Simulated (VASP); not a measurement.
# Ga2AsP (R3m) in VASP: single point with PBE

Aim: the single point of Ga2AsP with PBE.

Everything below comes from runs of VASP 6.6.1. Logs are shortened: lines on timing, memory, paths and dates and some standing lists are left out, and cuts for length are marked.

## Step 1: The cell of the first run

The structure is trigonal, space group R3m (No. 160). Conventional cell: a = 3.930 Å, b = 3.930 Å, c = 19.252 Å, α = 90.00°, β = 90.00°, γ = 120.00°. Ga (site symmetry 3m) has 3 P at 2.39 Å and 1 As at 2.45 Å as nearest neighbours. Ga (site symmetry 3m) has 1 P at 2.36 Å and 3 As at 2.42 Å as nearest neighbours. P (site symmetry 3m) has 4 Ga at 2.36 to 2.39 Å as nearest neighbours. Around As (site symmetry 3m) lie 4 Ga at 2.42 to 2.45 Å.

The cell comes from a database or a generator and needn't be the stable form of this composition.

## Step 2: Single point, PBE (the relaxed cell repeated 4 times, on the trajectory's mesh)

The input, INCAR:

```
SYSTEM = Ga2AsP
ALGO = Fast
EDIFF = 1E-6
ENCUT = 520
GGA = PE
ISIF = 2
ISMEAR = 0
ISYM = 0
LASPH = .TRUE.
LCHARG = .FALSE.
LREAL = Auto
LWAVE = .FALSE.
NBANDS = 86
NELM = 100
PREC = Accurate
SIGMA = 0.1
```

The input, KPOINTS:

```
k-points
0
G
  3 3 3
  0 0 0
```

The input, POSCAR:

```
Ga2AsP
1.0
    3.9302188760     -2.2691129261      6.4172648725
    0.0000000000      4.5382258521      6.4172648725
   -3.9302188760     -2.2691129261      6.4172648725
Ga P As
8 4 4
Direct
    0.9975557000      0.9975557000      0.9975557000
    0.4975557000      0.9975557000      0.4975557000
    0.9975557000      0.4975557000      0.4975557000
    0.4975557000      0.4975557000      0.9975557000
    0.5024910400      0.5024910400      0.5024910400
    0.0024910400      0.5024910400      0.0024910400
    0.5024910400      0.0024910400      0.0024910400
    0.0024910400      0.0024910400      0.5024910400
    0.6250197800      0.6250197800      0.6250197800
    0.1250197800      0.6250197800      0.1250197800
    0.6250197800      0.1250197800      0.1250197800
    0.1250197800      0.1250197800      0.6250197800
    0.1249334700      0.1249334700      0.1249334700
    0.6249334700      0.1249334700      0.6249334700
    0.1249334700      0.6249334700      0.6249334700
    0.6249334700      0.6249334700      0.1249334700
```

Potentials or basis: VASP PAW PBE potentials, release 64 (Ga_d, P, As).

On the command line:

```console
> cat potpaw_PBE.64/Ga_d/POTCAR potpaw_PBE.64/P/POTCAR potpaw_PBE.64/As/POTCAR > POTCAR
> mpirun -np 1 vasp_std > vasp.out
```

OUTCAR:

```text
SYSTEM = Ga2AsP
   EDIFF = 1E-6
   ENCUT = 520
   GGA = PE
   ISIF = 2
   ISMEAR = 0
   ISYM = 0
   LASPH = .TRUE.
   LREAL = Auto
   NELM = 100
   PREC = Accurate

 ion  position               nearest neighbor table
   1  0.998  0.998  0.998-  11 2.39  12 2.39  10 2.39  13 2.45
   2  0.498  0.998  0.498-  11 2.39  12 2.39   9 2.39  14 2.45
   3  0.998  0.498  0.498-   9 2.39  10 2.39  12 2.39  15 2.45
   4  0.498  0.498  0.998-   9 2.39  10 2.39  11 2.39  16 2.45
   5  0.502  0.502  0.502-   9 2.36  16 2.42  15 2.42  14 2.42
   6  0.002  0.502  0.002-  10 2.36  15 2.42  16 2.42  13 2.42
[... 8 lines left out ...]
  15  0.125  0.625  0.625-   6 2.42   5 2.42   8 2.42   3 2.45
  16  0.625  0.625  0.125-   5 2.42   6 2.42   7 2.42   4 2.45

IMPORTANT INFORMATION: All symmetrisations will be switched off!
NOSYMM: (Re-)initialisation of all symmetry stuff for point group C_1.

----------------------------------------------------------------------------------------

                                     Primitive cell

  volume of cell :     343.3793

  direct lattice vectors                    reciprocal lattice vectors
     3.930218876 -2.269112926  6.417264872     0.127219378 -0.073450142  0.051943209
     0.000000000  4.538225852  6.417264872     0.000000000  0.146900284  0.051943209
    -3.930218876 -2.269112926  6.417264872    -0.127219378 -0.073450142  0.051943209

  length of vectors
     7.859820757  7.859820757  7.859820757     0.155813319  0.155813319  0.155813319

  position of ions in fractional coordinates (direct lattice)
     0.997555700  0.997555700  0.997555700
     0.497555700  0.997555700  0.497555700
     0.997555700  0.497555700  0.497555700
     0.497555700  0.497555700  0.997555700
     0.502491040  0.502491040  0.502491040
     0.002491040  0.502491040  0.002491040
[... 8 lines left out ...]
     0.124933470  0.624933470  0.624933470
     0.624933470  0.624933470  0.124933470

  ion indices of the primitive-cell ions
   primitive index   ion index
                 1           1
                 2           2
                 3           3
                 4           4
                 5           5
                 6           6
[... 8 lines left out ...]
                15          15
                16          16

----------------------------------------------------------------------------------------

 KPOINTS: k-points

Automatic generation of k-mesh.
 Grid dimensions read from file:
 generate k-points for:    3    3    3

 Generating k-lattice:

  Cartesian coordinates                     Fractional coordinates (reciprocal lattice)
     0.042406459 -0.024483381  0.017314403     0.333333333  0.000000000 -0.000000000
     0.000000000  0.048966761  0.017314403     0.000000000  0.333333333  0.000000000
    -0.042406459 -0.024483381  0.017314403    -0.000000000  0.000000000  0.333333333

  Length of vectors
     0.051937773  0.051937773  0.051937773

  Shift w.r.t. Gamma in fractional coordinates (k-lattice)
     0.000000000  0.000000000  0.000000000

 Subroutine IBZKPT returns following result:
 ===========================================

 Found     14 irreducible k-points:

 Following reciprocal coordinates:
            Coordinates               Weight
  0.000000  0.000000  0.000000      1.000000
  0.333333 -0.000000 -0.000000      2.000000
  0.000000  0.333333  0.000000      2.000000
 -0.000000 -0.000000  0.333333      2.000000
  0.333333  0.333333  0.000000      2.000000
 -0.333333 -0.000000 -0.333333      2.000000
  0.000000  0.333333  0.333333      2.000000
 -0.333333  0.333333 -0.000000      2.000000
  0.333333  0.000000 -0.333333      2.000000
  0.000000 -0.333333  0.333333      2.000000
  0.333333  0.333333  0.333333      2.000000
 -0.333333  0.333333  0.333333      2.000000
  0.333333 -0.333333  0.333333      2.000000
  0.333333  0.333333 -0.333333      2.000000
   k-points           NKPTS =     14   k-points in BZ     NKDIM =     14   number of bands    NBANDS=     86
   number of dos      NEDOS =    301   number of ions     NIONS =     16
   total plane-waves  NPLWV = 216000
   dimension x,y,z NGX =    60 NGY =   60 NGZ =   60
   dimension x,y,z NGXF=   120 NGYF=  120 NGZF=  120
   ions per type =               8   4   4
   NGX,Y,Z   is equivalent  to a cutoff of  12.69, 12.69, 12.69 a.u.
   NGXF,Y,Z  is equivalent  to a cutoff of  25.38, 25.38, 25.38 a.u.
 SYSTEM =  Ga2AsP
   PREC   = accura    normal or accurate (medium, high low for compatibility)
   ISTART =      0    job   : 0-new  1-cont  2-samecut
   ICHARG =      2    charge: 1-file 2-atom 10-const
   ISPIN  =      1    spin polarized calculation?
   LNONCOLLINEAR =      F non collinear calculations
   LSORBIT =      F    spin-orbit coupling
   LASPH  =      T    aspherical Exc in radial PAW
   ENCUT  =  520.0 eV  38.22 Ry    6.18 a.u.  14.61 14.61 14.61*2*pi/ulx,y,z
   NELM   =    100;   NELMIN=  2; NELMDL= -5     # of ELM steps
   EDIFF  = 0.1E-05   stopping-criterion for ELM
   LREAL  =      T    real-space projection
   EDIFFG = 0.1E-04   stopping-criterion for IOM
   NSW    =      0    number of steps for IOM
   IBRION =     -1    ionic relax: 0-MD 1-quasi-New 2-CG
   NFREE  =      0    steps in history (QN), initial steepest desc. (CG)
   ISIF   =      2    stress and relaxation
   ISYM   =      0    0-nonsym 1-usesym 2-fastsym
   POTIM  = 0.5000    time-step for ionic-motion
   TEBEG  =    0.0;   TEEND  =   0.0 temperature during run
   PSTRESS=    0.0 pullay stress
   NELECT =     144.0000    total number of electrons
   NUPDOWN=      -1.0000    fix difference up-down
   EMIN   =  10.00;   EMAX   =-10.00  energy-range for DOS
   EFERMI =   0.00;   METHOD = LEGACY
   ISMEAR =     0;   SIGMA  =   0.10  broadening in eV -4-tet -1-fermi 0-gaus
   EFERMI_NEDOS =   21; number of points for ismear=-14 and -15
   IALGO  =     68    algorithm
   IMIX   =      4    mixing-type and parameters
     AMIX     =   0.40;   BMIX     =  1.00
     AMIX_MAG =   1.60;   BMIX_MAG =  1.00
  volume/ion in A,a.u.               =      21.46       144.83
  Fermi-wavevector in a.u.,A,eV,Ry     =   1.225381  2.315633 20.429929  1.501557
  Thomas-Fermi vector in A             =   2.360421
   LORBIT       =      0    0 simple, 1 ext, 2 COOP (PROOUT), +10 PAW based schemes
   GGA     = PE    functional components
   LHFCALC =     F    Hartree Fock is set to
   AEXX    =    0.0000 exact exchange contribution
   IVDW    =     0    specifies the selected vdW correction
   LEPSILON=     F    determine dielectric tensor
   LRPA    =     F    only Hartree local field effects (RPA)
 non-spin polarized calculation
 RMM-DIIS sequential band-by-band and
 Gauss-broadening in eV      SIGMA  =   0.10
  energy-cutoff  :      520.00
  volume of cell :      343.38
 maximum number of plane-waves:      9305
 NGX is ok and might be reduce to    60
   NGX = 29   NGY = 29   NGZ = 29

 number of electron     143.9999983 magnetization

 Free energy of the ion-electron system (eV)
  ---------------------------------------------------
  ext. energy  EPLUGINS =         0.00000000
  ---------------------------------------------------
  free energy    TOTEN  =       -69.17516711 eV

  energy without entropy =      -69.17516711  energy(sigma->0) =      -69.17516711

 E-fermi :   4.7799     XC(G=0):  -9.6921

 val. band max:        4.3464654436   @ k =   0.0000   0.0000   0.0000
 cond. band min:       5.3354619550   @ k =   0.0000   0.0000   0.0000
 fundamental gap:      0.9889965114
 Fermi energy:         4.7799180874

 k-point     1 :       0.0000    0.0000    0.0000
  band No.  band energies     occupation
      1     -10.5833      2.00000
      2     -10.5833      2.00000
      3     -10.5833      2.00000
      4     -10.5571      2.00000
      5     -10.5258      2.00000
      6     -10.5258      2.00000
[... 76 lines left out ...]
     83       6.0277      0.00000
     84       8.0116      0.00000

 k-point     2 :       0.3333   -0.0000   -0.0000
  band No.  band energies     occupation
      1     -10.5757      2.00000
      2     -10.5757      2.00000
      3     -10.5724      2.00000
      4     -10.5581      2.00000
      5     -10.5271      2.00000
      6     -10.5271      2.00000
[... 1033 lines left out ...]
     83       8.4022      0.00000
     84       8.5077      0.00000

 k-point    14 :       0.3333    0.3333   -0.3333
  band No.  band energies     occupation
      1     -10.5727      2.00000
      2     -10.5727      2.00000
      3     -10.5688      2.00000
      4     -10.5543      2.00000
      5     -10.5233      2.00000
      6     -10.5233      2.00000
[... 76 lines left out ...]
     83       8.4098      0.00000
     84       8.5490      0.00000
 [bands above 84 left out]

------------------------ aborting loop because EDIFF is reached ----------------------------------------

  FORCE on cell =-STRESS in cart. coord.  units (eV):
  Direction    XX          YY          ZZ          XY          YZ          ZX
  --------------------------------------------------------------------------------------
  -------------------------------------------------------------------------------------
  Total        5.8992531      5.8989717      6.0700631     -0.0000645      0.0001034      0.0000189
  in kB       27.5253944     27.5240814     28.3223789     -0.0003008      0.0004826      0.0000884
  external PRESSURE =      27.7906182 kB  Pullay stress =       0.0000000 kB

 VOLUME and BASIS-vectors are now :
 -----------------------------------------------------------------------------
  energy-cutoff  :      520.00
  volume of cell :      343.38
      direct lattice vectors                 reciprocal lattice vectors
     3.930218876 -2.269112926  6.417264872     0.127219378 -0.073450142  0.051943209
     0.000000000  4.538225852  6.417264872     0.000000000  0.146900284  0.051943209
    -3.930218876 -2.269112926  6.417264872    -0.127219378 -0.073450142  0.051943209

 POSITION                                       TOTAL-FORCE (eV/Angst)
 -----------------------------------------------------------------------------------
      0.00000     -0.00000     19.20474        -0.000005      0.000007     -0.041808
      0.00000      2.26911     12.78747         0.000006      0.000001     -0.041803
      1.96511     -1.13456     12.78747        -0.000007      0.000015     -0.041803
     -1.96511     -1.13456     12.78747        -0.000017      0.000026     -0.041815
      0.00000     -0.00000      9.67385        -0.000021      0.000006      0.048681
      0.00000      2.26911      3.25659         0.000015      0.000027      0.048670
[... 8 lines left out ...]
     -1.96511      1.13456      8.82246         0.000023     -0.000008     -0.035356
      1.96511      1.13456      8.82246         0.000028     -0.000001     -0.035352
 -----------------------------------------------------------------------------------
    total drift:                                0.000029     -0.000287     -0.000110

  FREE ENERGIE OF THE ION-ELECTRON SYSTEM (eV)
  ---------------------------------------------------
  free  energy   TOTEN  =       -69.1751671115 eV

  energy  without entropy=      -69.1751671115  energy(sigma->0) =      -69.17516711
```

It took 15 min on 1 thread of Intel Xeon Platinum 8488C (Sapphire Rapids), shared host; peak memory 0.63 GiB.

Results:

| Quantity | Value |
| --- | --- |
| Free energy | -69.1752 eV |
| Pressure | 2.8 GPa |
| Largest force | 0.049 eV/Å |
| Band gap on the k mesh | 0.99 eV |

Forces on the atoms (eV/Å):
```
Ga   0.000  0.000 -0.042
Ga   0.000  0.000 -0.042
Ga   0.000  0.000 -0.042
Ga   0.000  0.000 -0.042
Ga   0.000  0.000  0.049
Ga   0.000  0.000  0.049
Ga   0.000  0.000  0.049
Ga   0.000  0.000  0.049
P    0.000  0.000  0.028
P    0.000  0.000  0.029
P    0.000  0.000  0.028
P    0.000  0.000  0.028
As   0.000  0.000 -0.035
As   0.000  0.000 -0.035
As   0.000  0.000 -0.035
As   0.000  0.000 -0.035
```

Caveat: an odd mesh through Γ misses points on the zone boundary, where band edges often lie.
